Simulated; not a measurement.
## VN: checking an input

VN is taken as a measured crystal structure (space group Fm-3m), 2 atoms in the cell. Source: COD entry 1011318; it may be a high-temperature, high-pressure or metastable form.

These are results of DFT, PBE+U, PAW, plane waves, scalar-relativistic in a development build ahead of 0.2.0, not measurements.

```yaml
crystal:
  lattice:
    - [0.0, 2.14, 2.14]
    - [2.14, 0.0, 2.14]
    - [2.14, 2.14, 0.0]
  atoms:
    - { symbol: V, position: [0.0, 0.0, 0.0], spin: 2.0 }
    - { symbol: "N", position: [0.5, 0.5, 0.5] }
magnetization:
  spin_polarized: true
hamiltonian:
  xc: pbe
  pseudopotentials: { kind: paw }
  hubbard: { sites: [{ species: V, l: d, u_eff: 3.25 }] }
basis:
  ecutwfc: 420
kpoints:
  mp_grid: { grid: [8, 8, 8] }
scf:
  occupations: { method: fermi_dirac, width: 0.03 }
  lower_state_search: "off"
  algorithm: density_mixing
  max_iter: 80
  mixing: { algorithm: broyden, ndim: 8, beta: 1.5 }
output:
  forces: true
  stress: true
```

With one magnetic atom in the cell its copies can only be parallel; orders in a larger cell may lie lower. Only one magnetic start was run, with no search, so the state need not be the lowest.

The run was started with:
```sh
dft run input.yaml --threads 2 --pin off --max-ram 5120MiB --backend cpu --events-out ev --progress --plain --runs-dir out
```

Machine: 2 threads of Arm Neoverse V2, on a shared host.

Does the program run this input?

No, it refuses it: invalid value for `scf.mixing.beta`: must be finite and in (0, 1]; got 1.5

What has to change?

The setting at fault is “Broyden, β 1.5, history 8”: with the default settings (MSR1 mixing, preconditioner none) the same cell converges in 14 iterations, spin-polarised, site moments V1 1.72 μB, total 1.99 μB per cell, no gap on the k-mesh. Changes that cure it: β lowered to 0.375 (14 iterations).
